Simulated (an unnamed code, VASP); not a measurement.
## MnS (Rambergite) in VASP and in the unnamed code

```
Mn S
1.0
     3.42135    0.00000    0.00000
    -1.71068    2.96298    0.00000
     0.00000    0.00000    5.99692
Mn S
2 2
Direct
  0.33333 0.66667 0.01116
  0.66667 0.33333 0.51116
  0.33333 0.66667 0.37384
  0.66667 0.33333 0.87384
```

Alike in both runs: functional PBE; k mesh 12 × 12 × 6; occupations gaussian, width 0.05 eV; no spin polarisation.

The unnamed code relaxed the structure, and its values are those at the end. VASP's run is a single point on that final structure, the one shown.

```csv
,VASP,unnamed code
version,VASP 6.6.1,unnamed code
potentials or method,"VASP PAW PBE potentials, release 64 (Mn_pv, S)","scalar-relativistic, plane waves, PAW"
plane-wave cutoff (eV),520,420
valence electrons in the cell,38,42
```

The unnamed code gave:

* gap on the k mesh at the Fermi level (eV): none
* pressure (GPa): 2.7
* rms of the force components (eV/Å): 0.004

**Question.** Estimate VASP's values.

**Answer.** gap on the k mesh at the Fermi level (eV): none; pressure (GPa): 2.8; rms of the force components (eV/Å): 0.003.

A gap of «none» marks a metal or a gap that the smearing closes. The two sets of potentials don't hold the same shells in valence.

Caveats: the run has no spin polarisation; semilocal functionals often make such compounds metallic where correlation or magnetic order opens a gap, which also shifts bond lengths. Spin polarisation is off, so any magnetic state and its effect on volume and gap are missing.

How long it took:

|  | VASP | unnamed code |
| --- | --- | --- |
| wall time | not given | 80 s |
| run on | 1 core | 1 thread |
| processor | Intel Xeon Platinum 8259CL (Skylake/Cascade Lake) | Arm Neoverse N1 |
| launch command | `mpirun -np 1 vasp_std > vasp.out` | `dft run input.yaml --threads 1 --pin off --max-ram 2560MiB --backend cpu --events-out ev --progress --plain --runs-dir out` |

Each run was timed once on a shared host, so it is rough. The unnamed code's time covers its whole relaxation, of 4 steps. The unnamed code was a development build.
